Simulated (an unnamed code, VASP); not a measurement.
# ZnS (Sphalerite) in two plane-wave programs

Wanted: the spread between two codes on one cell, functional and k mesh. The two relaxations start from unlike cells of this crystal (the structure described is the unnamed code's start), so only their ends are compared.

Calculated with the unnamed code; plane waves, with VASP 6.6.1 beside it; RPBE.

## Step 1: Starting point

It takes space group F-43m (No. 216, cubic). The conventional cell has a = 5.409 Å, b = 5.409 Å, c = 5.409 Å, α = 90.00°, β = 90.00°, γ = 90.00°. Nearest to Zn lie 4 S at 2.34 Å. Nearest to S lie 4 Zn at 2.34 Å. Farther neighbours and most contacts between anions are not listed.

Structure file:

```cif
data_structure
_symmetry_space_group_name_H-M 'P 1'
_symmetry_Int_Tables_number 1
_cell_length_a 3.8250
_cell_length_b 3.8250
_cell_length_c 3.8250
_cell_angle_alpha 60.000
_cell_angle_beta 60.000
_cell_angle_gamma 60.000
_cell_volume 39.57
loop_
_atom_site_label
_atom_site_type_symbol
_atom_site_fract_x
_atom_site_fract_y
_atom_site_fract_z
_atom_site_occupancy
Zn1 Zn 0.00000 0.00000 0.00000 1
S2 S 0.25000 0.25000 0.25000 1
```

## Step 2: VASP: relaxation of cell and atoms, RPBE

The relaxed volume is the usual yardstick between codes: in a stiff, nearly cubic crystal its relative difference is about their pressure difference at one cell divided by the bulk modulus.

Lines of VASP's logs that name or quote its potential files are left out.

INCAR reads:

```
SYSTEM = ZnS
PREC = Accurate
ENCUT = 500
EDIFF = 1E-07
NELM = 120
ISMEAR = 0
SIGMA = 0.02
LREAL = .FALSE.
ALGO = Normal
GGA = RP
NBANDS = 15
LORBIT = 11
LWAVE = .FALSE.
LCHARG = .FALSE.
ISIF = 3
IBRION = 2
NSW = 80
EDIFFG = -0.005
LASPH = .TRUE.
GGA_COMPAT = .FALSE.
NELMIN = 4
EFERMI = MIDGAP
```

POSCAR reads:

```
ZnS
1.0
    0.0000000000      2.7567394719      2.7567394719
    2.7567394719      0.0000000000      2.7567394719
    2.7567394719      2.7567394719      0.0000000000
Zn S
1 1
Direct
    0.0000000000      0.0000000000      0.0000000000
    0.2500000000      0.2500000000      0.2500000000
```

KPOINTS reads:

```
Automatic mesh
0
Gamma
8 8 8
0 0 0
```

Potentials, in the order of the species: Zn and S (PBE family, release 64).

Launch:

```console
> mpirun -np 1 vasp_std
```

Numbers of over 12 decimals in the logs are rounded to 6 here.

Log:

```text
[banner, memory and clock lines left out]
running    1 mpi-ranks, on    1 nodes
 distrk:  each k-point on    1 cores,    1 groups
 distr:  one band on    1 cores,    1 groups

 POSCAR found type information on POSCAR ZnS
 POSCAR found :  2 types and       2 ions
|                                                                             |
|               ----> ADVICE to this user running VASP <----                  |
|                                                                             |
|     You enforced a specific xc type in the INCAR file but a different       |
|     [... a line on the potential file left out ...]
|     I HOPE YOU KNOW WHAT YOU ARE DOING!                                     |
|                                                                             |

 LDA part: xc-table for (Slater+PW92), standard interpolation
 POSCAR, INCAR and KPOINTS ok, starting setup
 FFT: planning ... GRIDC
 FFT: planning ... GRID_SOFT
 FFT: planning ... GRID
 WAVECAR not read
 entering main loop
       N       E                     dE             d eps       ncg     rms          rms(c)
DAV:   1     0.881705029070E+02    0.88171E+02   -0.89338E+03   870   0.138E+03
DAV:   2    -0.836917352748E+00   -0.89007E+02   -0.84492E+02   989   0.260E+02
DAV:   3    -0.655621075638E+01   -0.57193E+01   -0.56973E+01  1059   0.648E+01
DAV:   4    -0.662060714967E+01   -0.64396E-01   -0.64379E-01  1059   0.727E+00
DAV:   5    -0.662149731264E+01   -0.89016E-03   -0.89015E-03  1080   0.815E-01    0.676E+00
DAV:   6    -0.621653025483E+01    0.40497E+00   -0.73793E-01  1309   0.293E+01    0.528E+00
DAV:   7    -0.620122658789E+01    0.15304E-01   -0.26651E-01   989   0.444E+00    0.276E+00
DAV:   8    -0.620400502983E+01   -0.27784E-02   -0.70111E-03   961   0.705E-01    0.704E-01
DAV:   9    -0.620514376467E+01   -0.11387E-02   -0.15967E-03  1059   0.302E-01    0.126E-01
DAV:  10    -0.620557986075E+01   -0.43610E-03   -0.50695E-04   954   0.201E-01    0.908E-02
DAV:  11    -0.620560289492E+01   -0.23034E-04   -0.72677E-05  1122   0.130E-01    0.815E-03
DAV:  12    -0.620561032673E+01   -0.74318E-05   -0.13941E-05   947   0.323E-02    0.896E-03
DAV:  13    -0.620561138014E+01   -0.10534E-05   -0.32679E-06   954   0.188E-02    0.251E-03
DAV:  14    -0.620561139134E+01   -0.11199E-07   -0.24430E-07  1064   0.528E-03
   1 F= -.62056114E+01 E0= -.62056114E+01  d E =-.620561E+01
 curvature:   0.00 expect dE= 0.000E+00 dE for cont linesearch  0.000E+00
 trial: gam= 0.00000 g(F)=  0.415E-46 g(S)=  0.126E-04 ort = 0.000E+00 (trialstep = 0.100E+01)
 search vector abs. value=  0.126E-04
 bond charge predicted
       N       E                     dE             d eps       ncg     rms          rms(c)
DAV:   1    -0.620578244173E+01   -0.17106E-03   -0.20041E-03  1073   0.924E-01    0.960E-02
DAV:   2    -0.620563508696E+01    0.14735E-03   -0.44222E-04  1094   0.581E-01    0.367E-02
DAV:   3    -0.620561705705E+01    0.18030E-04   -0.18196E-05   975   0.339E-02    0.163E-02
DAV:   4    -0.620561268234E+01    0.43747E-05   -0.18543E-06  1060   0.199E-02    0.947E-03
DAV:   5    -0.620561143554E+01    0.12468E-05   -0.67454E-07  1184   0.142E-02    0.191E-03
DAV:   6    -0.620561141713E+01    0.18405E-07   -0.20403E-07   779   0.450E-03
   2 F= -.62056114E+01 E0= -.62056114E+01  d E =-.257949E-07
 trial-energy change:   -0.000000  1 .order   -0.000004   -0.000013    0.000004
 step:   0.3917(harm=  0.7573)  dis= 0.00000  next Energy=    -6.205614 (dE=-0.221E-05)
 reached required accuracy - stopping structural energy minimisation
```

Parts of OUTCAR (step 2):

```text
ion  position               nearest neighbor table
   1  0.000  0.000  0.000-   2 2.39   2 2.39   2 2.39   2 2.39
   2  0.250  0.250  0.250-   1 2.39   1 2.39   1 2.39   1 2.39

  LATTYP: Found a face centered cubic cell.
 ALAT       =     5.5134789438

 Subroutine GETGRP returns: Found 24 space group operations
 (whereof 24 operations were pure point group operations)

The static configuration has the point symmetry T_d .

 Found     29 irreducible k-points:

   k-points           NKPTS =     29   k-points in BZ     NKDIM =     29   number of bands    NBANDS=     15

   dimension x,y,z NGX =    28 NGY =   28 NGZ =   28
   dimension x,y,z NGXF=    56 NGYF=   56 NGZF=   56

   ENCUT  =  500.0 eV  36.75 Ry    6.06 a.u.   7.11  7.11  7.11*2*pi/ulx,y,z

   NELECT =      18.0000    total number of electrons

 k-points in reciprocal lattice and weights: Automatic mesh
   0.00000000  0.00000000  0.00000000       0.002
   0.12500000  0.00000000  0.00000000       0.016
   0.25000000  0.00000000  0.00000000       0.016
   0.37500000  0.00000000  0.00000000       0.016
   0.50000000  0.00000000  0.00000000       0.008
   0.12500000  0.12500000  0.00000000       0.012
   0.25000000  0.12500000  0.00000000       0.047
   0.37500000  0.12500000  0.00000000       0.047
   0.50000000  0.12500000  0.00000000       0.047
[...]
-0.37500000  0.50000000  0.12500000       0.023
  -0.25000000  0.50000000  0.25000000       0.012

 average (electrostatic) potential at core
       1 -36.7029       2 -88.9428

 E-fermi :   2.6835

 k-point     1 :       0.0000    0.0000    0.0000
  band No.  band energies     occupation
    ...
      5      -3.9654      2.00000
      6      -3.9654      2.00000
      7       1.6732      2.00000
      8       1.6732      2.00000
      9       1.6732      2.00000
     10       3.6939      0.00000
     11       8.1613      0.00000
     12       8.1613      0.00000
     13       8.1613      0.00000
     14      13.3406      0.00000
    ...

 k-point     2 :       0.1250    0.0000    0.0000
  band No.  band energies     occupation
    ...
      5      -3.9666      2.00000
      6      -3.9666      2.00000
      7       0.6267      2.00000
      8       1.5426      2.00000
      9       1.5426      2.00000
     10       4.4922      0.00000
     11       8.0589      0.00000
     12       8.3947      0.00000
     13       8.3947      0.00000
     14      12.8125      0.00000
    ...

 k-point     3 :       0.2500    0.0000    0.0000
  band No.  band energies     occupation
    ...
      5      -3.9636      2.00000
      6      -3.9635      2.00000
      7      -0.9776      2.00000
      8       1.2553      2.00000
      9       1.2553      2.00000
     10       5.0865      0.00000
     11       8.6032      0.00000
     12       8.7472      0.00000
     13       8.7472      0.00000
     14      12.6295      0.00000
    ...

  Total       -0.0042280     -0.0042280     -0.0042280      0.0000000      0.0000000     -0.0000000
  in kB       -0.1615153     -0.1615153     -0.1615153      0.0000000      0.0000000     -0.0000000
  external PRESSURE =      -0.1615153 kB  Pullay stress =       0.0000000 kB

  energy-cutoff  :      500.00
  volume of cell :       41.94
      direct lattice vectors                 reciprocal lattice vectors
     0.000000000  2.757616965  2.757616965    -0.181315972  0.181315972  0.181315972
     2.757616965  0.000000000  2.757616965     0.181315972 -0.181315972  0.181315972
     2.757616965  2.757616965 -0.000000000     0.181315972  0.181315972 -0.181315972

 POSITION                                       TOTAL-FORCE (eV/Angst)
 -----------------------------------------------------------------------------------
      0.00000      0.00000      0.00000         0.000000      0.000000      0.000000
      1.37881      1.37881      1.37881        -0.000000     -0.000000     -0.000000
 -----------------------------------------------------------------------------------
    total drift:                                0.000000      0.000000      0.000000

  FREE ENERGIE OF THE ION-ELECTRON SYSTEM (eV)
  ---------------------------------------------------
  free  energy   TOTEN  =        -6.2056114171 eV

  energy  without entropy=       -6.2056114171  energy(sigma->0) =       -6.20561142

 reached required accuracy - stopping structural energy minimisation

 total charge
# of ion       s       p       d       tot
------------------------------------------
    1        0.496   0.422   9.793  10.712
    2        1.319   2.427   0.000   3.745
--------------------------------------------------
tot          1.815   2.849   9.793  14.457

[... 3 further parts left out ...]
```

The run keeps the 24 symmetry operations of its start, so it cannot find a distortion of lower symmetry.

## Step 3: unnamed code: relaxation of cell and atoms, RPBE

The unnamed code runs on its default PAW (the set named soft_2) files.

Its own start cell and the same functional, mesh and smearing now go to the unnamed code, which takes its cutoff from its data sets.

input.yaml reads:

```yaml
crystal:
  lattice:
    - [0.0, 2.70465, 2.70465]
    - [2.70465, 0.0, 2.70465]
    - [2.70465, 2.70465, 0.0]
  atoms:
    - { symbol: Zn, position: [0.0, 0.0, 0.0] }
    - { symbol: S, position: [0.25, 0.25, 0.25] }
kpoints:
  mp_grid: { grid: [8, 8, 8] }
hamiltonian:
  xc: rpbe
scf:
  occupations: { method: gaussian, width: 0.02 }
output:
  forces: true
  stress: true
  eigenvalues: true
relax:
  adjacent_minimum: "off"
  f_tol: 0.005
  max_steps: 60
  cell: { stress_tol: 0.03 }
```

Launch:

```console
> dft run input.yaml --threads 4 --pin off --max-ram 8192MiB --backend cpu --events-out ev --progress --plain --runs-dir out
```

Log:

```text
Engine: dft, x86_64-unknown-linux-gnu
Pseudopotentials: kind: paw
Pseudopotential: Zn, paw, valence charge 12, recommended cutoff 420 eV (normal), Zn.paw
Pseudopotential: S, paw, valence charge 6, recommended cutoff 420 eV (normal), S.paw
Functional definition: RPBE
  parameter kappa = 0.804
  parameter beta = 0.066725
  exchange = rpbe_x(kappa = kappa, mu = beta*pi^2/3)
  correlation = pbe_c(beta = beta)
Crystal: 2 atoms, lattice volume = 39.570 Å³
Basis set: ecut = 420 eV, 749 PW (Γ), exchange–correlation on 54×54×54 points (8 copies of the dense FFT grid, shifted against one another)
Bands: 13, of which v1, the nominal top of the filled ones, is band 9 counted from 1 (8 counted from 0)
Symmetry: 24 space group operations
Space group: F-43m (ITA 216), of the structure as read, at distance tolerance 3.4e-5 Å
k-points: 29 of 512 (time reversal used)
Non-local potential: Zn, projectors of the file, l = 0: 2, l = 1: 2, l = 2: 3, l = 3: 1
Non-local potential: S, projectors of the file, l = 0: 2, l = 1: 2, l = 2: 2
PAW form: soft (Blöchl's): semilocal exchange-correlation on the pseudo side does not see the compensation charge
PAW frozen core: Zn, regenerated for the run's functional, and the local potential with it (the file was generated under x = pbe(κ = 0.804, μ = 0.219515), c = pbe(β = 0.066725))
PAW frozen core: S, regenerated for the run's functional, and the local potential with it (the file was generated under x = pbe(κ = 0.804, μ = 0.219515), c = pbe(β = 0.066725))
PAW one-centre angular grid: Zn, 590 points (default); XC on 64 Gauss nodes
PAW one-centre angular grid: S, 110 points (default); XC on 64 Gauss nodes
Initial density: superposition of atomic densities (neutral atoms: chi_scale 0, normalization atom), corrected by the library's trained network
Initial wavefunctions: pseudopotential atomic-orbital guess
Functional: x = rpbe, c = pbe(β = 0.066725)
SCF iter   1: F=—  HF=-4231.604368 eV  |F-HF|=—  |Δ(HF+E_count)|=         —  Δρ=3.86e-3  dr2=3.04e-3  ethr=1.77e-3  ⟨swp⟩=5.9  Hψ=2281  notcnv=0
preconditioner: auto → none  [insulator: Δε(μ)=2.273 eV  Ē_g=12.289 eV  σ=0.020 eV  W_gap=1.00  n_scr=14 (ndim 8)  ℏωp=25.0 eV  f_vac=0.029  D(μ)=0.00/eV (n_scr^D=0)  ε∞_Penn≈5.2]
SCF iter   2: F=—  HF=-4231.604314 eV  |F-HF|=—  |Δ(HF+E_count)|=   5.43e-5  Δρ=1.61e-3  dr2=6.60e-4  ethr=1.69e-5  ⟨swp⟩=2.1  Hψ=970  notcnv=0
SCF iter   3: F=—  HF=-4231.604095 eV  |F-HF|=—  |Δ(HF+E_count)|=   2.19e-4  Δρ=7.82e-4  dr2=1.27e-4  ethr=3.66e-6  ⟨swp⟩=2.0  Hψ=712  notcnv=0
SCF iter   4: F=—  HF=-4231.604181 eV  |F-HF|=—  |Δ(HF+E_count)|=   8.59e-5  Δρ=2.33e-4  dr2=2.17e-5  ethr=7.06e-7  ⟨swp⟩=2.9  Hψ=648  notcnv=0
SCF iter   5: F=—  HF=-4231.604207 eV  |F-HF|=—  |Δ(HF+E_count)|=   2.56e-5  Δρ=4.13e-5  dr2=7.92e-7  ethr=1.21e-7  ⟨swp⟩=2.3  Hψ=522  notcnv=0
SCF iter   6: F=-4231.604207 eV  HF=-4231.604207 eV  |F-HF|=4.73e-8  |Δ(HF+E_count)|=   5.36e-7  Δρ=8.05e-6  dr2=1.88e-8  ethr=5.56e-10  ⟨swp⟩=3.2  Hψ=1716  notcnv=0
SCF 1 converged in 6 iterations: F = -4231.604207 eV  dr2 = 1.88e-8
  greatest PAW one-centre occupation: 0.983 electrons in one spin orbital (limit 2), on the Zn atom at site 0 (counted from 0), in its partial waves of l = 2
relax step   1: F+E_penalty+E_count = -4231.60420749 eV  Δ(F+E_penalty+E_count) = +0.000e0 eV  max|allowed force component| = 1.943e-16 eV/Å  Δτ_max = 0.0000 Å  P = +3.954 GPa  Ω = 39.570 Å³  (6 SCF iters, dr2 threshold 1.00e-7 eV, accepted)
[...]
relax step   2: F+E_penalty+E_count = -4231.62504252 eV  Δ(F+E_penalty+E_count) = -2.084e-2 eV  max|allowed force component| = 8.327e-17 eV/Å  Δτ_max = 0.0000 Å  P = +1.678 GPa  Ω = 40.804 Å³  energy of the carried Pulay correction = -6.204e-4 eV  (5 SCF iters, dr2 threshold 2.00e-7 eV, accepted)
[...]
relax step   3: F+E_penalty+E_count = -4231.62995164 eV  Δ(F+E_penalty+E_count) = -4.909e-3 eV  max|allowed force component| = 1.180e-16 eV/Å  Δτ_max = 0.0000 Å  P = +0.147 GPa  Ω = 41.764 Å³  energy of the carried Pulay correction = -1.090e-3 eV  (5 SCF iters, dr2 threshold 2.00e-7 eV, accepted)
[...]
relax step   4: F+E_penalty+E_count = -4231.62995160 eV  Δ(F+E_penalty+E_count) = +4.758e-8 eV  max|allowed force component| = 1.133e-16 eV/Å  Δτ_max = 0.0000 Å  P = +0.007 GPa  Ω = 41.858 Å³  energy of the carried Pulay correction = -1.136e-3 eV  (4 SCF iters, dr2 threshold 5.38e-8 eV, accepted)
[...]
relax step   5: F+E_penalty+E_count = -4231.63105967 eV  Δ(F+E_penalty+E_count) = -1.108e-3 eV  max|allowed force component| = 1.203e-16 eV/Å  Δτ_max = 0.0000 Å  P = +0.004 GPa  Ω = 41.858 Å³  stress off target by 3.82e-3 GPa  SCF on the basis re-selected at this cell (its energy is not comparable with the rows above)  (8 SCF iters)
basis re-selected at this cell: Δ(F+E_penalty+E_count) = -1.108e-3 eV, ΔP = -0.003 GPa vs the last step (what re-selecting the basis moved, of the pressure what is left beyond the Pulay correction that the steps carried, after the strain that the cell walked since its last selection, with what the two solves' SCF thresholds leave and, on support functions, any second-order correction that the steps lacked; it is no m [...]
SCF converged after 8 iterations
Free energy (F): -4231.631060 eV
Harris-Foulkes:  -4231.631060 eV  (|F-HF|=5.46e-12)
Internal energy: -4231.631060 eV  (E = F + TS)
E sigma→0 (E₀):  -4231.631060 eV
Fermi energy:    6.173582 eV
--- Per-component energies (eV) ---
  E_band       = -2.249614
  E_kinetic    = 236.828918
  E_local      = -2079.684757  (includes V_loc(G=0)·N_el)
  E_nonlocal   = 642.906491
  E_hartree    = 869.354989
  E_xc         = -234.222451
  E_vxc        = -137.922967  (∫ρ·V_xc dr)
  E_paw        = -2437.799789  (= ΣΔE_a)
  E_vpaw       = -403.086892  (= ΣTr[D̂ρ^β])
  E_aug_tail   = -0.000357  (compensation charges beyond the density's cutoff)
  E_ewald      = -1228.903541
  E_core_change = -0.110563  (= ΣΔE_core)
  E_smearing   = -0.000000  (= −TS)
  E_closure    = 0.000000  (closes the sum)
  Σ components = -4231.631060   (vs F -4231.631060, Δ=0.00e0)
--- Forces (eV/Å), atoms counted from 1 ---
  atom   1  Zn     0.00000000    -0.00000000    -0.00000000
  atom   2  S      0.00000000     0.00000000     0.00000000
  max |Σ_I F_I| component: 7.63e-17 eV/Å
--- Stress (GPa, compression-positive) ---
        0.003816       0.000000      -0.000000
       -0.000000       0.003816       0.000000
       -0.000000       0.000000       0.003816
  P = ⅓ Tr σ = 0.0038 GPa (0.038 kbar)
--- Band table (eV; the first three rows and the last of 29) ---
  k-point 0: bands = [... 5 lower, -0.4891, 5.1580, 5.1580, 5.1580, 7.1889, 11.6354, 11.6354, 11.6354]
  k-point 1: bands = [... 5 lower, -0.4903, 4.1117, 5.0271, 5.0271, 7.9865, 11.5330, 11.8682, 11.8682]
  k-point 2: bands = [... 5 lower, -0.4873, 2.5043, 4.7390, 4.7390, 8.5802, 12.0786, 12.2194, 12.2194]
  k-point 28: bands = [... 5 lower, -0.1462, 0.8887, 2.7004, 2.7210, 10.9805, 11.0012, 12.9954, 13.5292]
--- Relaxed structure (4 steps of the walk, 4 accepted, 1 SCFs on fresh bases) ---
  F+E_penalty+E_count = -4231.63105967 eV   max|allowed force component| = 1.203e-16 eV/Å   (the final SCF, on the basis selected at the relaxed cell)
  cell:  # Å, volume = 41.8582 Å³
    - [0, 2.755815, 2.755815]
    - [2.755815, 0, 2.755815]
    - [2.755815, 2.755815, 0]
  atoms:
    - { symbol: Zn, position: [0, 0, 0] }
    - { symbol: S, position: [0.250000, 0.250000, 0.250000] }
```

Elapsed: 5.6 s, on 4 threads of Intel Xeon at 2.70GHz, shared host; peak memory 0.37 GiB.

## Step 4: Differences

Known differences besides the potentials themselves: the cutoff is 420 eV in the unnamed code and 500 eV in VASP; the unnamed code makes its cores anew for this functional, VASP keeps those of its PBE data sets; the unnamed code adds a Pulay correction to the stress that steers its cell, VASP none. Total energies have different zeros and are not compared.

Compared:

```tsv
quantity	unnamed code	VASP	difference
volume (Å³)	41.86	41.94	-0.20 %
edge a after relaxation, in the typed setting (Å)	3.897	3.900	-0.07 %
```

## Step 5: Results

| Item | Value |
| --- | --- |
| difference in volume (relaxation of cell and atoms, RPBE) | -0.20 % |

What this shows: The difference in volume is -0.20 % (relaxation of cell and atoms, RPBE), within the 1.2 % picked in this series as the mark of a large difference, as far as the stopping tolerances let one tell. 2 further pairs of this series are not shown here. Such differences can come from data sets, numerical settings and the points named under the comparisons, not from the functional's error against experiment.

[Lines on the potential files, build, host, timing and source positions are cut from VASP's logs without a mark.]

[Logs are printed without paths, hosts, clocks, repeated set-up lines and the standing remarks that a program may print on its own settings, such as how far it seeks lower states.]

[Hosts, paths, dates, database ids (printed as entryN), source tags and the programs' standing remarks are cut or masked in the printed files.]

[VASP runs that did not converge can be left out without a line of their own.]
